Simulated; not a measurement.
## How much do the gradients of Ba₃SrZn₂W₂O₁₂ depend on the method?

Cell: a Materials Project structure (computed, not necessarily an observed phase), atoms as given.

```cif
data_Ba3SrZn2W2O12
_symmetry_space_group_name_H-M 'R3m:H'
_symmetry_Int_Tables_number 160
_cell_length_a 5.8105
_cell_length_b 5.8105
_cell_length_c 28.4556
_cell_angle_alpha 90.000
_cell_angle_beta 90.000
_cell_angle_gamma 120.000
loop_
_atom_site_label
_atom_site_type_symbol
_atom_site_symmetry_multiplicity
_atom_site_Wyckoff_symbol
_atom_site_fract_x
_atom_site_fract_y
_atom_site_fract_z
Ba1 Ba 3 a 0.0000 0.0000 0.8750
Ba2 Ba 3 a 0.0000 0.0000 0.1248
Ba3 Ba 3 a 0.0000 0.0000 0.6252
Sr Sr 3 a 0.0000 0.0000 0.3750
Zn5 Zn 3 a 0.0000 0.0000 0.7499
Zn6 Zn 3 a 0.0000 0.0000 0.2502
W7 W 3 a 0.0000 0.0000 0.0004
W8 W 3 a 0.0000 0.0000 0.4996
O9 O 9 b 0.6521 0.8261 0.7066
O10 O 9 b 0.3179 0.1589 0.5396
O13 O 9 b 0.1584 0.3168 0.4596
O14 O 9 b 0.8267 0.6533 0.2942
```

One atom of each set is listed; the run and its k-mesh use a cell of 20 atoms with edges of 10.06, 10.06, 10.06 Å.

First run. Method: Kohn–Sham DFT, PBE, plane waves and PAW, scalar-relativistic, 420 eV cutoff, Γ-centred 5×5×5 k-points, Fermi–Dirac smearing 0.02 eV.

| site | V_zz (10²¹ V/m²) | η |
| --- | --- | --- |
| Ba1 | 0.94 | 0.00 |
| Ba2 | -0.14 | 0.00 |
| Ba3 | 0.11 | 0.00 |
| Sr | -0.48 | 0.00 |
| Zn5 | 0.19 | 0.00 |
| Zn6 | -0.17 | 0.00 |
| W7 | 0.98 | 0.00 |
| W8 | -0.82 | 0.00 |
| O9 | 3.15 | 0.17 |
| O10 | 3.40 | 0.02 |
| O13 | 3.25 | 0.11 |
| O14 | 3.29 | 0.09 |

Second run. The same atoms and settings, except that the functional is r2SCAN and the cutoff is 500 eV.

(1) What does the second run give?

Results:

(1) 

```
site   V_zz     η  change of V_zz
 Ba1   0.99  0.00           +0.05
 Ba2  -0.15  0.00           -0.01
 Ba3   0.11  0.00            0.00
  Sr  -0.50  0.00           -0.02
 Zn5   0.20  0.00           +0.01
 Zn6  -0.18  0.00           -0.01
  W7   1.08  0.00           +0.10
  W8  -0.92  0.00           -0.10
  O9   3.29  0.21           +0.14
 O10   3.57  0.02           +0.17
 O13   3.41  0.12           +0.16
 O14   3.44  0.11           +0.15
```

The largest change of V_zz is on O10, from 3.40 to 3.57. In per cent, |V_zz| changes by +6 on Ba, +11 to +13 on W, +4 to +5 on O (all sites that start above 0.5).

Without spin–orbit coupling the gradients at and beside W can be off by some per cent, at some sites by more.
For the first run: The largest force is 0.6 eV/Å, so the atoms aren't at the calculated equilibrium and relaxing them would move these values.
For the second run: At this cell the r2SCAN pressure is -8 GPa, so with r2SCAN the cell would shrink if it were relaxed. The entry's cell may itself be off. The largest force is 0.8 eV/Å, so the atoms aren't at the calculated equilibrium and relaxing them would move these values. With these PAW files V_zz is typically within 2 to 3 % of all-electron values, but misses above 10 % occur on Zn.

Run times: of two timed runs behind this (inputs of 20 atoms), the shorter took 89 s of wall time and the longer 3.2 min, on one thread of AMD EPYC 7R43 (Zen 3). Launch command: `dft run input.yaml --threads 1 --pin off --max-ram 2560MiB --backend cpu --events-out ev --progress --plain --runs-dir out`. The hosts were shared, so the times are rough. The program was a development build.
